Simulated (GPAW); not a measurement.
BiClO:

```xyz
6
Lattice="3.8855 0.0000 0.0000 0.0000 3.8855 0.0000 0.0000 0.0000 7.3489" Properties=species:S:1:pos:R:3 pbc="T T T"
Bi    0.0000    1.9428    4.9308
Bi    1.9428    0.0000    2.4181
Cl    1.9428    0.0000    6.2671
Cl    0.0000    1.9428    1.0818
O     1.9428    1.9428    3.6745
O     0.0000    0.0000    3.6745
```

Base run:

- Program: GPAW 26.7.0
- Functional: PBEsol
- Potentials or basis: PAW data sets generated in the run's folder for this functional
- Cutoff: 800 eV
- Basis: pw
- k mesh: 5 × 5 × 3
- Occupations: fermi-dirac, width 0.05 eV
- Spin: no spin polarisation

Its results: band gap on the k mesh 2.60 eV, indirect (least direct gap 3.05 eV); pressure -0.5 GPa; largest force 0.090 eV/Å.

Q: The run is repeated on the same cell with these changes: functional from PBEsol to LDA; potentials or basis from PAW data sets generated in the run's folder for this functional to the program's PAW data sets (release 1.2.1) made for this functional. What comes out?

A: Band gap on the k mesh 2.57 eV, indirect (least direct gap 3.01 eV); pressure -3.5 GPa; largest force 0.156 eV/Å.

Caveats: spin-orbit coupling is left out, which as a rule narrows the gap of such compounds by several tenths of an eV; the mesh misses the band edges, which the band path finds closer together.

Wall times with 6 atoms in the input: LDA band structure, 7.3 min; PBEsol band structure, 7.4 min. They ran on one thread of Arm Neoverse V2. Each time covers all that its run computed. The hosts were shared with other jobs, which can slow a run.
